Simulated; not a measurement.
# ZrSe3: relaxing the atoms and phonons, part 2 of 2

The task, for ZrSe3: 2 runs in a chain (relaxing the atoms and phonons).

DFT LDA, scalar-relativistic, plane waves, PAW.

### 3 Phonons

It takes the final geometry of step 2.

input.yaml

```yaml
crystal:
  lattice:
    - [5.41, 0.0, 0.0]
    - [0.0, 3.77, 0.0]
    - [-1.2334725165, 0.0, 9.36915394]
  atoms:
    - { symbol: Zr, position: [0.7148833577, 0.25, 0.3452044643] }
    - { symbol: Zr, position: [0.2851166423, 0.75, 0.6547955357] }
    - { symbol: Se, position: [0.8929701443, 0.75, 0.1753954763] }
    - { symbol: Se, position: [0.1070298557, 0.25, 0.8246045237] }
    - { symbol: Se, position: [0.4567284045, 0.75, 0.1778707135] }
    - { symbol: Se, position: [0.5432715955, 0.25, 0.8221292865] }
    - { symbol: Se, position: [0.7627020761, 0.75, 0.5548392019] }
    - { symbol: Se, position: [0.2372979239, 0.25, 0.4451607981] }
scf:
  occupations: { method: fixed }
output:
  forces: true
  stress: true
  eigenvalues: true
kpoints:
  mp_grid: { grid: [5, 7, 3] }
hamiltonian:
  xc: lda
phonons:
  method: dfpt
  dielectric: true
  rigid_motions: translations
```

The run is started by

```
$ dft run input.yaml --threads 8 --pin off --max-ram 32768MiB --backend cpu --events-out ev --progress --plain --runs-dir out
```

Standard output:

```text
Warning: RAYON_NUM_THREADS=8 ignored (pool sized by the plan → 8); use --threads N
Engine: dft, x86_64-unknown-linux-gnu
Pseudopotentials: kind: paw
Pseudopotential: Zr, paw, valence charge 12, recommended cutoff 420 eV (normal), Zr.paw
Pseudopotential: Se, paw, valence charge 16, recommended cutoff 420 eV (normal), Se.paw
Functional definition: SPW92
  exchange = slater_x
  correlation = pw_c
Crystal: 8 atoms, lattice volume = 191.090 Å³
Basis set: ecut = 420 eV, 3705 PW (Γ), exchange–correlation on 80×60×128 points (8 copies of the dense FFT grid, shifted against one another)
Bands: 72, of which v1, the nominal top of the filled ones, is band 60 counted from 1 (59 counted from 0)
Symmetry: 4 space group operations
k-points: 53 of 105 (irreducible under 1 space group operation, time reversal used)
Non-local potential: Zr, projectors of the file, l = 0: 3, l = 1: 2, l = 2: 2, l = 3: 2
Non-local potential: Se, projectors of the file, l = 0: 2, l = 1: 2, l = 2: 3, l = 3: 1
PAW form: soft (Blöchl's): semilocal exchange-correlation on the pseudo side does not see the compensation charge
PAW frozen core: Zr, regenerated for the run's functional, and the local potential with it (the file was generated under x = pbe(κ = 0.804, μ = 0.2195149727645171), c = pbe(β = 0.06672455060314922))
PAW frozen core: Se, regenerated for the run's functional, and the local potential with it (the file was generated under x = pbe(κ = 0.804, μ = 0.2195149727645171), c = pbe(β = 0.06672455060314922))
PAW one-centre angular grid: Zr, 590 points (default); XC on 64 Gauss nodes
PAW one-centre angular grid: Se, 590 points (default); XC on 64 Gauss nodes
Initial density: superposition of atomic densities (neutral atoms: chi_scale 0, normalization atom), corrected by the library's trained network
Initial wavefunctions: pseudopotential atomic-orbital guess
Functional: x = slater, c = lda
SCF iter   1: F=—  HF=-40463.201640 eV  |F-HF|=—  |Δ(HF+E_count)|=         —  Δρ=5.76e-3  dr2=8.98e-2  ethr=1.77e-3  ⟨swp⟩=4.4  Hψ=13095  notcnv=0  defer=404
preconditioner: auto → Resta (q_TF=auto, 2.525 Å⁻¹)  ε∞=5.4  [insulator: Δε(μ)=0.615 eV  Ē_g=8.540 eV  n_scr=56 (ndim 8)  ℏωp=17.8 eV  f_vac=0.077  ε∞_Penn≈5.4]
SCF iter   2: F=—  HF=-40463.189893 eV  |F-HF|=—  |Δ(HF+E_count)|=   1.17e-2  Δρ=3.16e-3  dr2=9.29e-3  ethr=7.48e-5  ⟨swp⟩=2.0  Hψ=4547  notcnv=0  defer=528
SCF iter   3: F=—  HF=-40463.189344 eV  |F-HF|=—  |Δ(HF+E_count)|=   5.49e-4  Δρ=1.18e-3  dr2=1.98e-3  ethr=7.74e-6  ⟨swp⟩=2.0  Hψ=4527  notcnv=0  defer=530
SCF iter   4: F=—  HF=-40463.189276 eV  |F-HF|=—  |Δ(HF+E_count)|=   6.77e-5  Δρ=2.19e-4  dr2=1.20e-4  ethr=1.65e-6  ⟨swp⟩=2.6  Hψ=6170  notcnv=0  defer=530
SCF iter   5: F=—  HF=-40463.189272 eV  |F-HF|=—  |Δ(HF+E_count)|=   4.25e-6  Δρ=6.18e-5  dr2=1.39e-5  ethr=1.00e-7  ⟨swp⟩=2.7  Hψ=6719  notcnv=0  defer=259
SCF iter   6: F=—  HF=-40463.189271 eV  |F-HF|=—  |Δ(HF+E_count)|=   6.69e-7  Δρ=2.16e-5  dr2=1.63e-6  ethr=1.15e-8  ⟨swp⟩=2.0  Hψ=5615  notcnv=0  defer=259
SCF iter   7: F=—  HF=-40463.189270 eV  |F-HF|=—  |Δ(HF+E_count)|=   1.02e-6  Δρ=8.47e-6  dr2=2.28e-7  ethr=1.36e-9  ⟨swp⟩=2.0  Hψ=5643  notcnv=0  defer=259
SCF iter   8: F=—  HF=-40463.189270 eV  |F-HF|=—  |Δ(HF+E_count)|=   3.45e-9  Δρ=2.78e-6  dr2=2.44e-8  ethr=1.90e-10  ⟨swp⟩=2.0  Hψ=6611  notcnv=0  defer=259
SCF iter   9: F=—  HF=-40463.189270 eV  |F-HF|=—  |Δ(HF+E_count)|=   6.00e-9  Δρ=1.09e-6  dr2=3.26e-9  ethr=2.03e-11  ⟨swp⟩=2.0  Hψ=6631  notcnv=0  defer=259
SCF iter  10: F=—  HF=-40463.189270 eV  |F-HF|=—  |Δ(HF+E_count)|=  3.42e-10  Δρ=2.21e-7  dr2=1.95e-10  ethr=2.71e-12  ⟨swp⟩=2.0  Hψ=4373  notcnv=0  defer=259
SCF iter  11: F=-40463.189270 eV  HF=-40463.189270 eV  |F-HF|=0.00e0  |Δ(HF+E_count)|=  7.28e-12  Δρ=7.66e-8  dr2=2.27e-11  ethr=1.00e-12  ⟨swp⟩=11.7  Hψ=21165  notcnv=0
SCF 1 converged in 11 iterations: F = -40463.189270 eV  dr2 = 2.27e-11
NSCF: frozen V_eff on 53 k-points
NSCF: frozen V_eff on 17 k-points
DFPT response loops at Γ: preconditioner auto → Resta (q_TF=auto, 2.525 Å⁻¹)  ε∞=10.9 (no band partly filled); β = 1.00, the filter's whole step (`scf.mixing.beta` (0.50) is not read by the response loops at its default; to damp them type it under 1.00, their step now; it binds the ground state too); Broyden in place of MSR1
── the response to a field inside a basis, on 14×18×8 k-points: an SCF that follows is theirs, and a resumed run solves both again ──
Bands: 61, of which v1, the nominal top of the filled ones, is band 60 counted from 1 (59 counted from 0)
k-points: 504 of 2016
Initial density: handed on by an earlier stage of this run
Initial wavefunctions: pseudopotential atomic-orbital guess (no wavefunctions were taken with the density)
Eigensolver: Dense (504 Hₖ)
SCF iter   1: F=—  HF=-40463.008764 eV  |F-HF|=—  |Δ(HF+E_count)|=         —  Δρ=4.91e-4  dr2=3.20e-4  ethr=1.00e-1
preconditioner: auto → Resta (q_TF=auto, 2.525 Å⁻¹)  ε∞=7.9  [insulator: Δε(μ)=0.344 eV  Ē_g=6.772 eV  n_scr=56 (ndim 8)  ℏωp=17.8 eV  f_vac=0.070  ε∞_Penn≈7.9]
SCF iter   2: F=—  HF=-40463.008754 eV  |F-HF|=—  |Δ(HF+E_count)|=   1.02e-5  Δρ=2.78e-4  dr2=9.36e-5  ethr=2.66e-7
SCF iter   3: F=—  HF=-40463.008759 eV  |F-HF|=—  |Δ(HF+E_count)|=   4.86e-6  Δρ=5.14e-5  dr2=7.30e-6  ethr=7.80e-8
SCF iter   4: F=—  HF=-40463.008758 eV  |F-HF|=—  |Δ(HF+E_count)|=   1.19e-6  Δρ=1.83e-5  dr2=6.67e-7  ethr=6.09e-9
SCF iter   5: F=-40463.008758 eV  HF=-40463.008758 eV  |F-HF|=1.20e-8  |Δ(HF+E_count)|=   1.04e-7  Δρ=4.45e-6  dr2=5.95e-8  ethr=5.56e-10
SCF 1 converged in 5 iterations: F = -40463.008758 eV  dr2 = 5.95e-8
DFPT response loops at Γ: preconditioner auto → Resta (q_TF=auto, 2.525 Å⁻¹)  ε∞=13.1 (no band partly filled); β = 1.00, the filter's whole step (`scf.mixing.beta` (0.50) is not read by the response loops at its default; to damp them type it under 1.00, their step now; it binds the ground state too); Broyden in place of MSR1
WARN: field response: inside a basis, on 14×18×8 points, no mesh in reach settles it: take ε∞, Z* and everything formed from them with what they may err, as stated (eps_inf_uncertainty, zstar_uncertainty_e), and compare with field_mesh: kpoints on a denser kpoints.mp_grid
WARN: field response: ε∞ stands inside a basis, on 14×18×8 points; the force constants stand on the 5×7×3 k-mesh, whose period is 9.36 times the interband length at k = (0.4000, 0.0000, 0.3333), direct gap 0.855 eV, under 14: take them and everything formed from them as unconverged, and compare with a denser kpoints.mp_grid
SCF converged after 11 iterations
Free energy (F): -40463.189270 eV
Harris-Foulkes:  -40463.189270 eV  (|F-HF|=0.00e0)
Internal energy: -40463.189270 eV  (E = F + TS)
E sigma→0 (E₀):  -40463.189270 eV
Fermi energy:    9.205986 eV
--- Per-component energies (eV) ---
  E_band       = -2509.926350
  E_kinetic    = 1384.298294
  E_local      = -16706.805147  (includes V_loc(G=0)·N_el)
  E_nonlocal   = -3367.982898
  E_hartree    = 8021.442453
  E_xc         = -945.909665
  E_vxc        = -976.550798  (∫ρ·V_xc dr)
  E_paw        = -16659.573371  (= ΣΔE_a)
  E_vpaw       = 1114.233113  (= ΣTr[D̂ρ^β])
  E_aug_tail   = -0.003629  (compensation charges beyond the density's cutoff)
  E_ewald      = -12202.700282
  E_core_change = 14.044975  (= ΣΔE_core)
  E_smearing   = -0.000000  (= −TS)
  E_closure    = 0.000000  (closes the sum)
  Σ components = -40463.189270   (vs F -40463.189270, Δ=0.00e0)
--- Forces (eV/Å), atoms counted from 1 ---
  atom   1  Zr    -0.00050521     0.00000000     0.00040436
  atom   2  Zr     0.00050521    -0.00000000    -0.00040436
  atom   3  Se    -0.00062402     0.00000000     0.00112501
  atom   4  Se     0.00062402    -0.00000000    -0.00112501
  atom   5  Se    -0.00046196    -0.00000000    -0.00123122
  atom   6  Se     0.00046196     0.00000000     0.00123122
  atom   7  Se     0.00002780     0.00000000     0.00009527
  atom   8  Se    -0.00002780    -0.00000000    -0.00009527
  max |Σ_I F_I| component: 2.03e-19 eV/Å
--- Stress (GPa, compression-positive) ---
       -2.913235       0.000000       0.020985
        0.000000      -3.027116      -0.000000
        0.020985      -0.000000      -1.018083
  P = ⅓ Tr σ = -2.3195 GPa (-23.195 kbar)
--- Band table (eV; the first three rows and the last of 53) ---
  k-point 0: bands = ["-39.7052", "-39.7046", "-38.8018", "-38.8018", "-38.7163", "-38.7163", "-38.7065", "-38.7065", "-38.6995", "-38.6995", "-38.6782", "-38.6782", "-38.6680", "-38.6679", "-38.5045", "-38.5043", "-38.5010", "-38.5010", "-38.4943", "-38.4942", "-38.4910", "-38.4910", "-37.8373", "-37.8358", "-37.8329", "-37.8327", "-37.8241", "-37.8218", "-37.8213", "-37.8211", "-37.8148", "-37.8145", "-17.8880", "-17.8590", "-17.7876", "-17.7807", "-17.7175", "-17.6989", "-5.6773", "-5.3734", "-3.6910", "-2.7245", "-1.9239", "-1.9014", "3.2105", "3.5728", "4.5489", "4.7406", "4.9627", "6.0698", "6.1850", "6.7580", "7.1830", "8.1567", "8.3893", "8.4107", "8.5134", "8.5487", "9.0860", "9.2060", "9.9476", "10.3049", "11.8414", "12.0547", "12.2916", "12.3268", "12.6714", "12.6853", "12.8049", "13.5069", "13.5194", "13.8944"]
  k-point 1: bands = ["-39.7052", "-39.7046", "-38.8018", "-38.8018", "-38.7163", "-38.7163", "-38.7065", "-38.7065", "-38.6995", "-38.6995", "-38.6782", "-38.6782", "-38.6680", "-38.6679", "-38.5045", "-38.5043", "-38.5010", "-38.5010", "-38.4943", "-38.4942", "-38.4910", "-38.4910", "-37.8373", "-37.8358", "-37.8329", "-37.8327", "-37.8241", "-37.8218", "-37.8213", "-37.8211", "-37.8148", "-37.8145", "-17.8879", "-17.8591", "-17.7876", "-17.7807", "-17.7175", "-17.6989", "-5.6116", "-5.4566", "-3.6661", "-2.7246", "-1.9250", "-1.9004", "3.2549", "3.5564", "4.0262", "4.7455", "5.7180", "6.0474", "6.1929", "6.8145", "7.2300", "7.9778", "8.1756", "8.3972", "8.5043", "8.5183", "9.0608", "9.1436", "9.7806", "10.4504", "11.8411", "12.0329", "12.3081", "12.3404", "12.5839", "12.7110", "12.7851", "13.7599", "13.8306", "13.9328"]
  k-point 2: bands = ["-39.7042", "-39.7037", "-38.8019", "-38.8019", "-38.7162", "-38.7162", "-38.7064", "-38.7064", "-38.6997", "-38.6996", "-38.6782", "-38.6782", "-38.6680", "-38.6679", "-38.5042", "-38.5040", "-38.5009", "-38.5009", "-38.4942", "-38.4941", "-38.4909", "-38.4909", "-37.8372", "-37.8359", "-37.8329", "-37.8327", "-37.8240", "-37.8219", "-37.8211", "-37.8210", "-37.8147", "-37.8144", "-17.8796", "-17.8562", "-17.8154", "-17.8121", "-17.7132", "-17.6964", "-5.5843", "-5.3257", "-3.6438", "-2.7160", "-1.8870", "-1.8666", "3.3261", "3.5328", "4.6469", "4.8602", "4.9632", "5.8451", "6.1245", "6.6380", "6.7171", "7.8652", "8.1096", "8.2405", "8.2657", "8.4208", "8.4868", "8.7578", "10.4013", "10.7950", "11.9991", "12.1556", "12.1657", "12.3330", "12.4136", "12.5224", "13.0568", "13.3393", "14.0332", "14.0677"]
  k-point 52: bands = ["-39.7039", "-39.7037", "-38.7974", "-38.7974", "-38.7203", "-38.7203", "-38.7054", "-38.7054", "-38.6986", "-38.6986", "-38.6793", "-38.6793", "-38.6695", "-38.6694", "-38.5041", "-38.5040", "-38.5009", "-38.5009", "-38.4942", "-38.4941", "-38.4910", "-38.4910", "-37.8371", "-37.8367", "-37.8327", "-37.8326", "-37.8234", "-37.8227", "-37.8210", "-37.8208", "-37.8146", "-37.8145", "-17.8719", "-17.8645", "-17.8154", "-17.8141", "-17.7105", "-17.7054", "-5.2263", "-5.0838", "-3.4141", "-3.2053", "-2.6683", "-2.4714", "4.5458", "4.9366", "5.3817", "5.5590", "5.7718", "5.9684", "6.1598", "6.3579", "6.8371", "7.2262", "7.4263", "7.5945", "8.1222", "8.2644", "8.4228", "8.5509", "9.8955", "10.0337", "10.8241", "10.9420", "11.4534", "11.7369", "12.0958", "12.2046", "13.0773", "13.1251", "13.5490", "13.6543"]
--- Phonons (Γ-DFPT): 12 representative perturbations + reference, on 53 of 105 k-points (Σ response iterations 47) ---
  k mesh reduced under 1 symmetry operation, with k and −k counted as one. Each operation leaves every solved perturbation unchanged. A smaller set is not considered because the run solves the response to a homogeneous field
  ASR residual: 2.071e-4 → 0.000e0 eV/Å²; symmetrization residual: 6.095e-5 eV/Å²
  ASR residual per site (eV/Å²): 6.33e-5 6.33e-5 2.07e-4 2.07e-4 6.98e-5 6.98e-5 8.98e-5 8.98e-5
  Γ frequencies (cm⁻¹): 0.00 0.00 0.00 36.64 40.64 63.92 71.17 72.81 75.14 96.89 122.70 123.42 135.69 165.86 166.38 170.32 184.50 187.99 209.38 212.08 221.00 235.75 281.69 282.56
  ε∞ (high-frequency dielectric tensor):
       15.725784     0.000000    -0.012881
        0.000000    12.658798     0.000000
       -0.012881     0.000000     7.062433
  ε⁰ (static dielectric tensor: ions relaxed, cell fixed):
       18.175863     0.000000     0.011951
        0.000000    20.231609     0.000000
        0.011951     0.000000     7.431731
  ε⁰ − ε∞ (ionic part):
        2.450079    -0.000000     0.024832
       -0.000000     7.572811    -0.000000
        0.024832    -0.000000     0.369298
  softest optical mode at Γ: 36.64 cm⁻¹; the repairs (sum rule, projections) moved no ω² at Γ by more than (2.44 cm⁻¹)²
  Born effective charges Z* (e; rows j = field, columns β = displacement):
    site 0:
         2.21093    0.00000    0.02524
         0.00000    5.68269    0.00000
         0.01716    0.00000    1.50919
    site 1:
         2.21093    0.00000    0.02524
         0.00000    5.68269    0.00000
         0.01716    0.00000    1.50919
    site 2:
        -0.06199   -0.00000   -0.28208
         0.00000   -1.53817   -0.00000
         0.76889   -0.00000   -0.29192
    site 3:
        -0.06199   -0.00000   -0.28208
         0.00000   -1.53817   -0.00000
         0.76889   -0.00000   -0.29192
    site 4:
        -0.34194    0.00000    0.27770
        -0.00000   -1.50031   -0.00000
        -0.77784   -0.00000   -0.28191
    site 5:
        -0.34194    0.00000    0.27770
        -0.00000   -1.50031   -0.00000
        -0.77784   -0.00000   -0.28191
    site 6:
        -1.80699    0.00000   -0.02087
        -0.00000   -2.64421   -0.00000
        -0.00820   -0.00000   -0.93537
    site 7:
        -1.80699    0.00000   -0.02087
        -0.00000   -2.64421   -0.00000
        -0.00820   -0.00000   -0.93537
  Z* charge neutrality: 4.146e-2 e pre-enforcement
  solved inside a basis spanned on kpoints, on 14×18×8 k-points, which do not settle them: ε∞ is read to err by 2.1e-1, Z* by 8.6e-2 e (field_mesh: kpoints solves on kpoints); Z* is corrected for what the basis lacks
  optical modes at Γ without the LO–TO term, one row a degenerate level:
      ω (cm⁻¹)  modes    IR ((D/Å)²/amu)
         36.64      1             0.0000
         40.64      1             0.1517
         63.92      1             0.0000
         71.17      1             0.0079
         72.81      1             0.0000
         75.14      1             0.0000
         96.89      1             0.0000
        122.70      1             0.0000
        123.42      1             0.6167
        135.69      1             1.1170
        165.86      1             0.0143
        166.38      1             0.0000
        170.32      1             0.0000
        184.50      1             0.0000
        187.99      1            22.4925
        209.38      1             0.0000
        212.08      1             0.0000
        221.00      1             3.2460
        235.75      1             0.3549
        281.69      1             2.1177
        282.56      1             0.0000
  optical modes at Γ + LO–TO along q̂ = [1.0000, 0.0000, 0.0000]:
      ω (cm⁻¹)  modes    IR ((D/Å)²/amu)
         36.64      1             0.0000
         41.83      1             0.1261
         63.92      1             0.0000
         71.17      1             0.0079
         72.81      1             0.0000
         75.14      1             0.0000
         96.89      1             0.0000
        122.70      1             0.0000
        123.42      1             0.6167
        138.39      1             0.9695
        165.87      1             0.0141
        166.38      1             0.0000
        170.32      1             0.0000
        184.50      1             0.0000
        187.99      1            22.4925
        209.38      1             0.0000
        212.08      1             0.0000
        226.29      1             3.4120
        235.76      1             0.3585
        281.72      1             2.1215
        282.56      1             0.0000
  optical modes at Γ + LO–TO along q̂ = [0.0000, 1.0000, 0.0000]:
      ω (cm⁻¹)  modes    IR ((D/Å)²/amu)
         36.64      1             0.0000
         40.64      1             0.1517
         63.92      1             0.0000
         71.19      1             0.0027
         72.81      1             0.0000
         75.14      1             0.0000
         96.89      1             0.0000
        122.70      1             0.0000
        124.52      1             0.1533
        135.69      1             1.1170
        165.86      1             0.0143
        166.38      1             0.0000
        170.32      1             0.0000
        184.50      1             0.0000
        209.38      1             0.0000
        212.08      1             0.0000
        221.00      1             3.2460
        235.47      1            22.9611
        235.75      1             0.3549
        281.69      1             2.1177
        282.56      1             0.0000
  optical modes at Γ + LO–TO along q̂ = [0.0000, 0.0000, 1.0000]:
      ω (cm⁻¹)  modes    IR ((D/Å)²/amu)
         36.64      1             0.0000
         40.64      1             0.1518
         63.92      1             0.0000
         71.17      1             0.0079
         72.81      1             0.0000
         75.14      1             0.0000
         96.89      1             0.0000
        122.70      1             0.0000
        123.42      1             0.6167
        135.69      1             1.1169
        165.90      1             0.0130
        166.38      1             0.0000
        170.32      1             0.0000
        184.50      1             0.0000
        187.99      1            22.4925
        209.38      1             0.0000
        212.08      1             0.0000
        221.00      1             3.2460
        236.79      1             0.2727
        282.56      1             0.0000
        287.64      1             2.2013
```

Run time: 7.3 min. Hardware: 8 threads of Intel Xeon Platinum 8259CL at 2.50GHz (Skylake/Cascade Lake), shared host; peak memory 9.4 GiB.

Optical levels at the zone centre, without the three acoustic modes and without the macroscopic field of LO modes (i: imaginary):

```csv
cm⁻¹,meV,modes,IR intensity ((D/Å)²/amu)
37,4.5,1,0.00
41,5.0,1,0.15
64,7.9,1,0.00
71,8.8,1,0.01
73,9.0,1,0.00
75,9.3,1,0.00
97,12.0,1,0.00
123,15.2,1,0.00
123,15.3,1,0.62
136,16.8,1,1.12
166,20.6,1,0.01
166,20.6,1,0.00
170,21.1,1,0.00
184,22.9,1,0.00
188,23.3,1,22.49
209,26.0,1,0.00
212,26.3,1,0.00
221,27.4,1,3.25
236,29.2,1,0.35
282,34.9,1,2.12
283,35.0,1,0.00
```

Diagonal Born charges in e, distinct sites:

```csv
atom,Z*xx,Z*yy,Z*zz,mean
Zr1,2.21,5.68,1.51,3.13
Se3,-0.06,-1.54,-0.29,-0.63
Se5,-0.34,-1.50,-0.28,-0.71
Se7,-1.81,-2.64,-0.94,-1.80
```

Each polar mode adds Δε = (4.92064×10⁷/V)·S/ν² along y (S its oscillator strength in e²/amu, ν in cm⁻¹, V = 191.09 Å³):

```csv
ν (cm⁻¹),S_yy,Δε
71.2,0.0003,0.02
123.4,0.0267,0.45
188.0,0.9749,7.10
```

The sum is 7.57; with ε∞,yy = 12.66 that makes 20.23, and the run's static tensor has 20.23.

### 4 The runs side by side

What follows sums up all 2 parts.

| step | volume (Å³/atom) | pressure (GPa) | energy (eV) | gap on the mesh (eV) | time |
| --- | --- | --- | --- | --- | --- |
| 2 | 23.89 | -2.3 | -40463.189 | 0.51 | 32 s |

```
                                 quantity                          value
optical modes at Γ (without the LO field)                 37 to 283 cm⁻¹
                     ε∞, principal values             7.06, 12.66, 15.73
                    ε0 with the ions free                7.4, 18.2, 20.2
                        mean Born charges  Zr +3.13, Se -1.80 to -0.63 e
                   LO modes for q along y                  125, 235 cm⁻¹
```

**Reading.** No zone-centre mode is imaginary. That tests stability at Γ alone. Of the static screening, 23 % comes from the ions' motion, most of it from the mode at 188 cm⁻¹. By the run's own warning the mesh is too coarse for the force constants and what follows from them. Layers here are held mostly by dispersion, which this level lacks, so their spacing and the stiffness across them are unreliable there.

These are semilocal Kohn-Sham gaps, which aren't the measured quantity. Such gaps usually fall short of the measured ones. A log calls its force constants unconverged on the k mesh, so modes and the static dielectric constant formed from them are rough.
